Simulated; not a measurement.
# How the vibrations of TiC change with volume

Theory: DFT PBEsol, scalar-relativistic, plane waves, PAW. Plane waves to 420 eV; Γ-centred k mesh 16×16×16; Fermi-Dirac smearing of 0.15 eV. No spin polarisation. Phonons by linear response, acoustic sum rule imposed.

Relaxed structure:
Space group Fm-3m (No. 225). a = 4.294 Å, b = 4.294 Å, c = 4.294 Å, α = 90.00°, β = 90.00°, γ = 90.00°
| atom | site | symmetry | x | y | z |
| --- | --- | --- | --- | --- | --- |
| Ti | 4a | m-3m | 0.0000 | 0.0000 | 0.0000 |
| C | 4b | m-3m | 0.5000 | 0.0000 | 0.0000 |

In a metal, frequencies depend on the k mesh and the smearing, soft modes most.

Cells at 0.98 and 1.02 times the equilibrium volume were relaxed in shape and atoms as far as symmetry leaves them free; γ = −d ln ν / d ln V, modes matched by rank.

(1) Give the optical frequencies at Γ (cm⁻¹) at the three volumes and the mode Grüneisen parameters.

(2) What pressures hold the two strained cells, and what bulk modulus follows?

## Answers

(1)
| 0.98 V | V | 1.02 V | γ | degeneracy |
| --- | --- | --- | --- | --- |
| 562 | 541 | 522 | 1.85 | 3 |

(2) 5.63 GPa at 0.98 V and -5.07 GPa at 1.02 V, so B = −dP/d ln V ≈ 267 GPa.

Cost: 6 runs of about 0.94 core-minutes in all, on Intel Xeon Platinum 8488C (Sapphire Rapids) (shared hosts).